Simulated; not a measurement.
## LaNiC2 under changes of volume

One of the cells (13.876 Å³/atom); the others are scaled copies at fixed shape and fractional positions:

```
CELL_PARAMETERS angstrom
3.99680 0.00000 0.00000
0.00000 2.26940 3.05973
0.00000 -2.26940 3.05973
ATOMIC_POSITIONS crystal
La 0.00000 0.00054 0.00054
Ni 0.50000 0.61158 0.61158
C 0.50000 0.15180 0.45108
C 0.50000 0.45108 0.15180
```

The cell is a database's computed one.

```yaml
Program: an electronic-structure code
Functional: PBE
Potentials_or_basis: NC
Cutoff: "1497 eV (not typed: the program's choice for these potentials)"
k_mesh: 7 × 7 × 7
Occupations: fermi-dirac, width 0.05 eV
Spin: collinear spin, ferromagnetic start
Starting_moments: "[0.0, 1.0, 0.0, 0.0] μB"
```

```tsv
volume (Å³/atom)	energy over the lowest point (meV/atom)	pressure (GPa)	largest force (eV/Å)
13.044	?	?	?
13.321	16.99	8.6	0.762
13.599	5.41	4.9	0.416
13.876	0.00	1.5	0.092
14.154	0.15	-1.6	0.218
14.431	5.31	-4.3	0.507
14.709	15.00	-6.8	0.780
```

**Question.** What does the run at 13.044 Å³/atom give?

**Answer.** Energy over the lowest point 35.43 meV/atom; pressure 12.8 GPa; largest force 1.130 eV/Å.

Worked out: A Birch-Murnaghan fit of order 3 (a polynomial in V^(-2/3)) to the other rows has its minimum at 14.01 Å³/atom with B0 = V·E''(V) = 154 GPa and B' = 4.2 at fixed shape and positions, which overstates the stiffness. It gives 35.36 meV/atom at 13.044 Å³/atom, against the run's 35.43, and -dE/dV = 12.7 GPa, against 12.8.

Energies are extrapolated to zero smearing.

Caveats: the starting moments weren't kept; forces of over 1 eV/Å show positions far from the minimum, so gaps and moduli don't describe the material at rest (some runs).

Run times: 7 timed runs behind this (PBE single point; inputs of 4 atoms) took 69 s to 2 min of wall time each (median 82 s), on 2 threads of Arm Neoverse V2. Launch command: `dft run input.yaml --threads 2 --pin off --max-ram 5120MiB --backend cpu --events-out ev --progress --plain --runs-dir out`. The hosts were shared with other jobs. The program was a development build.
